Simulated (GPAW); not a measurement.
CuF2:

```
Cu F
1.0
     3.74701    0.00000    0.00000
     0.00000    3.74701    0.00000
     0.00000    0.00000    3.60731
Cu F
1 2
Cartesian
  0.0000 0.0000 0.0000
  0.0000 1.8735 0.0000
  1.8735 0.0000 0.0000
```

The cell comes from a database or a generator and needn't be the stable form of this composition.

- Program: GPAW 26.7.0
- Task: single point
- Functional: PBEsol
- Potentials or basis: PAW data sets generated in the run's folder for this functional
- Cutoff: 800 eV
- Basis: pw
- k mesh: 7 × 7 × 7
- Occupations: fermi-dirac, width 0.05 eV
- Spin: no spin polarisation

On this cell: pressure -2.8 GPa; largest force under 0.003 eV/Å; band gap on the k mesh none (metal or under the smearing width).

The same run follows on a disturbed copy (atoms moved at random, drawn with an rms of 0.05 Å):

```xyz
3
Lattice="3.7470 0.0000 0.0000 0.0000 3.7470 0.0000 0.0000 0.0000 3.6073" Properties=species:S:1:pos:R:3 pbc="T T T"
Cu   -0.0174   -0.0698    0.0210
F    -0.0063    1.8676   -0.0461
F     1.8656   -0.0845    0.0014
```

Q: What does the disturbed cell give?

A: The energy (extrapolated to zero smearing) moves by +15.0 meV/atom; pressure -2.3 GPa; largest force 1.312 eV/Å; band gap on the k mesh none (metal or under the smearing width).

Forces in eV/Å, atoms in the order of the input:
```
Cu   0.178  1.159 -0.060
F   -0.009 -1.312  0.018
F   -0.169  0.152  0.042
```

Stress tensor (GPa, compression positive):
```
-3.30 -0.03  0.01
-0.03 -2.14  0.27
 0.01  0.27 -1.51
```

Caveats: with these Cu and Au data sets, volumes or pressures lay over 1.5 % or 2 GPa off other programs in two to four cells of ten; an odd number of electrons without spin polarisation forces a metal; a magnetic or distorted state may lie lower; the run has no spin polarisation; semilocal functionals often make such compounds metallic where correlation or magnetic order opens a gap, which also shifts bond lengths.

Of two timed runs behind this (PBEsol single point; inputs of 3 atoms), the shorter needed 39 s of wall time and the longer 2.6 min, on one thread of Arm Neoverse V2. The hosts were shared with other jobs, which can slow a run.
